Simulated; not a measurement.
## MgRh (Pm-3m): PBEsol against r²SCAN

```xyz
2
Lattice="3.0839 0.0000 0.0000 0.0000 3.0839 0.0000 0.0000 0.0000 3.0839" Properties=species:S:1:pos:R:3 pbc="T T T"
Mg    0.0000    0.0000    0.0000
Rh    1.5419    1.5419    1.5419
```

This cell (14.66 Å³ an atom) was relaxed by PAW under PBEsol, and each functional gets its own cell relaxed so. Quantity: elastic moduli (Hill averages, relaxed ions; θ_D from sound speeds over directions).

Runs: (1) PBEsol, all-electron LAPW, scalar-relativistic; k mesh 16×16×16, strains of ±0.005, Fermi-Dirac smearing of 0.100 eV, basis error target 1 meV/atom. (2) r²SCAN, all-electron LAPW, scalar-relativistic; k mesh 16×16×16, strains of ±0.005, Fermi-Dirac smearing of 0.100 eV, basis error target 1 meV/atom.

Under PBEsol: B = 127 GPa, G = 61.6 GPa, C11 = 180 GPa, C44 = 82.6 GPa, ν = 0.291, θ_D = 393 K.

Task: Which way does r²SCAN move the volume, and by how much?

Result: a = 3.091 Å, 14.77 Å³ an atom: 0.7 % larger.

Task: What does r²SCAN give for these quantities?

Result: 

| quantity | PBEsol | r²SCAN | change |
| --- | --- | --- | --- |
| B | 127 GPa | 127 GPa | under 1 % |
| G | 61.6 GPa | 63.9 GPa | +4 % |
| C11 | 180 GPa | 189 GPa | +5 % |
| C44 | 82.6 GPa | 79.0 GPa | -4 % |
| ν | 0.291 | 0.285 | -2 % |
| θ_D | 393 K | 402 K | +2 % |

Keep in mind: responses of metals move with mesh and smearing.

Wall times with 2 atoms in the input: PBEsol elastic-constant run, 3.9 min on one thread of AMD EPYC 7R43 (Zen 3); r2SCAN elastic-constant run, 7.1 min on one thread of Arm Neoverse V2. Launch command of the longer: `dft run input.yaml --threads 1 --pin off --max-ram 2560MiB --backend cpu --events-out ev --progress --plain --runs-dir out`. Each time covers all that its run computed. The hosts were shared, and the program was a development build.
